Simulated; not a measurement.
# InGaAs2: a tetragonal deformation path

An exercise on one series of results from a longer session: the logs are not shown, and one member is left open.

Program: an electronic-structure code. Level of theory: DFT PBE, scalar-relativistic, plane waves, PAW. These are calculated values, not measurements.

1 further run of the same task is left out (set aside as unsound or not needed).

## The structure to begin with

Symmetry: P-4m2, No. 115, tetragonal system. Conventional cell: a = 4.225 Å, b = 4.225 Å, c = 5.962 Å, α = 90.00°, β = 90.00°, γ = 90.00°. Around In (site symmetry -4m2) lie 4 As at 2.65 Å. Ga (site symmetry -4m2) is surrounded by 4 As at 2.52 Å. Around As (site symmetry 2mm) lie 2 Ga at 2.52 Å and 2 In at 2.65 Å.

Coordinates:

```
CELL_PARAMETERS angstrom
4.22500 0.00000 0.00000
0.00000 4.22500 0.00000
0.00000 0.00000 5.96215
ATOMIC_POSITIONS crystal
In 0.00000 0.00000 0.50000
Ga 0.50000 0.50000 0.00000
As 0.50000 0.00000 0.76848
As 0.00000 0.50000 0.23153
```

The structure comes from the Materials Project (structure only).

Set-up of the first run:

input.yaml reads:

```yaml
crystal:
  lattice:
    - [4.2250012014, 0.0, 0.0]
    - [0.0, 4.2250012014, 0.0]
    - [0.0, 0.0, 5.962148]
  atoms:
    - { symbol: In, position: [0.0, 0.0, 0.5] }
    - { symbol: Ga, position: [0.5, 0.5, 0.0] }
    - { symbol: As, position: [0.5, 0.0, 0.768475] }
    - { symbol: As, position: [0.0, 0.5, 0.231525] }
basis:
  ecutwfc: 420
kpoints:
  mp_grid: { grid: [4, 4, 4] }
hamiltonian:
  xc: pbe
scf:
  occupations: { method: gaussian, width: 0.1 }
output:
  forces: true
  stress: true
  eigenvalues: true
```

On the command line:

```console
> dft run input.yaml --threads 1 --pin off --max-ram 1228MiB --backend cpu --events-out ev --progress --plain --runs-dir out
```

Steps of the session up to this table: A first look at the start; The reference: the undisturbed cell on the scan's mesh; Point ρ = 0.850; ρ = 1.200; Point ρ = 0.920; At ρ = 1.100.

One table of the session follows, with a row left open; its other results are not shown here.

It belongs to the step «The scan collected». 

| ρ | ΔE (meV/atom) | pressure (GPa) |
| --- | --- | --- |
| 0.850 | 55.9 | -0.4 |
| 0.920 | 18.2 | -0.1 |
| 1.000 | 0.0 | -0.1 |
| 1.100 | ? | ? |
| 1.200 | 86.0 | -0.4 |

Q: Estimate the row for ρ = 1.100 from the others.

Worked estimate for «ΔE (meV/atom)». A straight line through the neighbours (1.000, 0.0) and (1.200, 86.0) gives 0.0 + (86.0 − 0.0) × (1.100 − 1.000) / (1.200 − 1.000) = 43.0; a parabola fitted to 3 rows on both sides gives 19.5.

As computed: ΔE (meV/atom): 19.2; pressure (GPa): -0.2. In «ΔE (meV/atom)» the line misses by +23.8 and the parabola by +0.3.

Timing: 5 of the runs behind this (PBE single point; inputs of 4 atoms) needed 19 to 24 s of wall time each (median 20 s), on one thread (processor not recorded). The program was a development build.
